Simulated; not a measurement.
# NiH: one input, then a changed one

The cell is the one relaxed in the Materials Project (mp-24719), not relaxed further here; entries there can be hypothetical. The listed cell was then made from it by scaling, straining or moving an atom.

First run: DFT, LDA, PAW with the program's default frozen-core files, scalar-relativistic.

Command: `dft run input.yaml --threads 1 --pin off --max-ram 2048MiB --backend cpu --events-out ev --progress --plain --runs-dir out` The run took 5.8 s on 1 thread of Arm Neoverse V1 (shared host), peak memory 0.43 GiB.

```yaml
crystal:
  lattice:
    - [0.0, 1.8386712457, 1.8386712457]
    - [1.8386712457, 0.0, 1.8386712457]
    - [1.8386712457, 1.8386712457, 0.0]
  atoms:
    - { symbol: Ni, position: [-0.0135967754, 0.0135967754, 0.0135967754] }
    - { symbol: H, position: [0.5, 0.5, 0.5] }
kpoints:
  mp_grid: { grid: [15, 15, 15] }
scf:
  occupations: { method: fermi_dirac, width: 0.05 }
hamiltonian:
  xc: lda
  pseudopotentials: { kind: paw }
output:
  forces: true
  stress: true
  eigenvalues: true
  efg: { contact_densities: true }
```

Result: converged; pressure -7.56 GPa; largest force 0.058 eV/Å; 6 SCF iterations.

Spin polarisation is left out, and whether a magnetic state lies lower isn't shown here.

A second input differs as follows:

```diff
@@ -5,5 +5,5 @@
     - [1.8386712457, 1.8386712457, 0.0]
   atoms:
-    - { symbol: Ni, position: [-0.0135967754, 0.0135967754, 0.0135967754] }
+    - { symbol: Ni, position: [-0.0135967754, 0.0135967754, 0.0135967754], spin: 2.0 }
     - { symbol: H, position: [0.5, 0.5, 0.5] }
 kpoints:
@@ -11,4 +11,5 @@
 scf:
   occupations: { method: fermi_dirac, width: 0.05 }
+  max_iter: 100
 hamiltonian:
   xc: lda
```

Problem. What is wrong with it, and what does the program do?

Solution. The fault is a moment without spin polarisation. The run refused before any iteration. The log ends:
```
Error: inconsistent input (magnetization.spin_polarized): false but per-atom `spin:`, `per_species`, `initial_magnetization`, `magnetic_field`, or `spin_locking` is set
```
